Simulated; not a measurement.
Density of states of ScB2 (P6/mmm, a = 3.143 Å, b = 3.143 Å, c = 3.525 Å, α = 90.00°, β = 90.00°, γ = 120.00°), in states per eV and primitive cell, averaged over bins of 0.5 eV. All numbers below come from an electronic-structure code, DFT r2SCAN, scalar-relativistic, plane waves, PAW.

Plane waves to 500 eV, a k mesh through Γ of 18×18×12 on the computed 3-atom cell and Gaussian smearing (0.10 eV); no spin polarisation.

The cell is relaxed at this level. The states (both spins) are summed by tetrahedra on a 27×27×18 mesh at the self-consistent density. Energies are bin centres; the table starts no lower than −8 eV and ends at 6 eV, or lower where the solved bands end.

It is a metal at this level.

```
E − E_F (eV) total Sc 3d B 2p B 2s Sc 4s
       -7.80   0.20   0.03  0.10  0.07   0.00
       -7.30   0.49   0.06  0.26  0.15   0.01
       -6.80   0.63   0.07  0.36  0.18   0.00
       -6.30   0.48   0.06  0.28  0.13   0.00
       -5.80   0.47   0.06  0.28  0.10   0.01
       -5.30   0.54   0.07  0.35  0.08   0.02
       -4.80   0.71   0.09  0.50  0.08   0.02
       -4.30   0.81   0.10  0.60  0.06   0.02
       -3.80   1.01   0.14  0.75  0.06   0.03
       -3.30   1.10   0.17  0.83  0.06   0.02
       -2.80   1.38   0.22  1.06  0.04   0.03
       -2.30   2.10   0.46  1.54  0.03   0.03
       -1.80   1.47   0.40  1.02  0.02   0.01
       -1.30   1.01   0.36  0.62  0.01   0.00
       -0.80   0.79   0.37  0.40  0.00   0.00
       -0.30   0.79   0.49  0.28  0.01   0.00
        0.20   0.84   0.60  0.21  0.01   0.02
        0.70   0.65   0.48  0.14  0.00   0.01
        1.20   0.38   0.29  0.07  0.00   0.01
        1.70   0.25   0.19  0.05  0.00   0.00
        2.20   0.56   0.43  0.12  0.00   0.01
        2.70   0.99   0.76  0.20  0.01   0.01
        3.20   1.59   1.17  0.32  0.05   0.01
        3.70   1.74   1.41  0.25  0.04   0.01
        4.20   1.96   1.61  0.25  0.05   0.01
        4.70   2.64   2.14  0.36  0.08   0.01
        5.20   3.02   2.47  0.35  0.14   0.02
        5.70   1.56   1.10  0.27  0.13   0.02
```

The columns after the total are the main Löwdin projections on the occupied valence shells of the potentials; 1 other is left out. The rest of the total lies in those, in shells that are empty in the free atom, which aren't projected, and between the atoms.

Of two timed runs behind this (inputs of 3 to 12 atoms), the shorter took 1.6 s of wall time and the longer 57 s, on 1 to 8 threads of Arm Neoverse V1 (where recorded). Among them: r2SCAN single point, 57 s on one thread. Launch command of the longer: `dft run input.yaml --threads 1 --pin off --max-ram 2560MiB --backend cpu --events-out ev --progress --plain --runs-dir out`. Some hosts were shared, so the times are rough. The program was a development build.
